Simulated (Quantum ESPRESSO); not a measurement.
Crystal: PbO (Litharge).

```
Pb O
1.0
     3.99000    0.00000    0.00000
     0.00000    3.99000    0.00000
     0.00000    0.00000    5.01000
Pb O
2 2
Direct
  0.50000 0.00000 0.76000
  0.00000 0.50000 0.24000
  0.50000 0.50000 0.00000
  0.00000 0.00000 0.00000
```

Base run:

| Property | Result |
| --- | --- |
| Program | Quantum ESPRESSO 7.5 |
| Functional | PBEsol |
| Potentials or basis | GBRV 1.5 PBEsol |
| Cutoff | 612 eV |
| Density cutoff | 4898 eV |
| k mesh | 7 × 7 × 6 |
| Occupations | fermi-dirac, width 0.05 eV |
| Spin | no spin polarisation |

Its results: band gap on the k mesh 1.38 eV, indirect (least direct gap 2.31 eV); pressure -1.2 GPa; largest force 0.364 eV/Å.

Q: After a change of settings the same cell gave: band gap on the k mesh 1.40 eV, indirect (least direct gap 2.29 eV); pressure -3.9 GPa; largest force 0.623 eV/Å. Which change was it?
A. functional from PBEsol to PBE; potentials or basis from GBRV 1.5 PBEsol to SSSP 1.3 efficiency PBE; cutoff from 612 eV to 748 eV; density cutoff from 4898 eV to 5987 eV
B. functional from PBEsol to LDA; potentials or basis from GBRV 1.5 PBEsol to GBRV 1.5 LDA
C. potentials or basis from GBRV 1.5 PBEsol to PseudoDojo 0.4.1 SR PBEsol standard; cutoff from 612 eV to 1143 eV; density cutoff from 4898 eV to 4572 eV
D. functional from PBEsol to PBE; potentials or basis from GBRV 1.5 PBEsol to PseudoDojo 0.4.1 SR PBE standard; cutoff from 612 eV to 1143 eV; density cutoff from 4898 eV to 4572 eV

A: B.

Caveats: spin-orbit coupling is left out, which as a rule narrows the gap of such compounds by several tenths of an eV; an odd mesh through Γ misses points on the zone boundary, where band edges often lie (some runs); some levels on the path didn't converge (some runs); the mesh misses the band edges, which the band path finds closer together (some runs).

Not every run made on this cell is shown here.

Wall times with 4 atoms in the input, where recorded: PBEsol single point, 42 s on 2 MPI ranks; PBE single point, 85 s on one thread; LDA band structure, 2.5 min on one thread; PBEsol band structure, 2.8 min on one thread; PBE band structure, 6 min on one thread. They ran on various Arm Neoverse and Intel Xeon processors. This isn't a like-for-like benchmark. The hosts were shared with other jobs.
